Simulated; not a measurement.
# RhPb (P6/mmm): a single-point run

Aim: a sound single-point run of RhPb (P6/mmm). The structure is shown as the input types it.

Computed with an electronic-structure code (DFT PBE, scalar-relativistic, plane waves, PAW, unless a step's input says otherwise).

1 further run of the same task is left out (it didn't finish). Runs told in other sessions of the task aren't counted.

## Step 1: The system as given

It takes space group P6/mmm (No. 191, hexagonal). Conventional cell: a = 5.756 Å, b = 5.756 Å, c = 4.514 Å, α = 90.00°, β = 90.00°, γ = 120.00°. Around Rh (site symmetry mmm) lie 6 Pb at 2.80 to 2.88 Å and 4 Rh at 2.88 Å. Pb (site symmetry -6m2) is surrounded by 6 Rh at 2.80 Å. Pb (site symmetry 6/mmm) has 6 Rh at 2.88 Å in its first shell of neighbours.

Structure file:

```cif
data_structure
_symmetry_space_group_name_H-M 'P6/mmm'
_symmetry_Int_Tables_number 191
_cell_length_a 5.7557
_cell_length_b 5.7557
_cell_length_c 4.5142
_cell_angle_alpha 90.000
_cell_angle_beta 90.000
_cell_angle_gamma 120.000
_cell_volume 129.51
loop_
_atom_site_label
_atom_site_type_symbol
_atom_site_symmetry_multiplicity
_atom_site_Wyckoff_symbol
_atom_site_fract_x
_atom_site_fract_y
_atom_site_fract_z
_atom_site_occupancy
Rh1 Rh 3 f 0.50000 0.00000 0.00000 1
Pb1 Pb 2 d 0.33333 0.66667 0.50000 1
Pb2 Pb 1 a 0.00000 0.00000 0.00000 1
```

## Step 2: The calculation

Input file input.yaml:

```yaml
crystal:
  lattice:
    - [5.75573964128, -2.886757259003e-11, 0.0]
    - [-2.877869820615, 4.984616746932, 0.0]
    - [0.0, 0.0, 4.514237309]
  atoms:
    - { symbol: Rh, position: [0.5, 0.0, 0.0] }
    - { symbol: Rh, position: [0.5, 0.5, 0.0] }
    - { symbol: Rh, position: [0.0, 0.5, 0.0] }
    - { symbol: Pb, position: [0.3333333333333, 0.6666666666667, 0.5] }
    - { symbol: Pb, position: [0.6666666666667, 0.3333333333333, 0.5] }
    - { symbol: Pb, position: [0.0, 0.0, 0.0] }
basis:
  ecutwfc: 420
  ecutrho_ratio: 4
kpoints:
  mp_grid: { grid: [6, 6, 6] }
hamiltonian:
  xc: pbe
scf:
  occupations: { method: gaussian, width: 0.05 }
  mixing: { algorithm: anderson, beta: 0.005, ndim: 1 }
  max_iter: 50
output:
  forces: true
  stress: true
```

Launch:

```console
dft run input.yaml --threads 4 --pin off --max-ram 7168MiB --backend cpu --events-out ev --progress --plain --runs-dir out
```

What happens when this is run?

The program finished normally. That alone doesn't make the input a sound one.

The suspect setting: scf.mixing.algorithm is anderson; scf.mixing.beta is 0.005; scf.mixing.ndim is 1. What could go wrong: mixing too weak. The residual crept for many cycles and then fell at once, which so weak a step can't do by itself: the program changed its mixing. Several mixing settings were changed at once, so this run can't tell how much each is to blame.

Run again and compare: delete scf.mixing.algorithm, scf.mixing.beta and scf.mixing.ndim (the default then holds).

Time and hardware: of two timed runs behind this (inputs of 6 atoms), the shorter needed 24 s of wall time and the longer 29 s, on 4 threads of Arm Neoverse V2. Among them: PBE single point, 29 s. The hosts were shared with other jobs. The program was a development build.
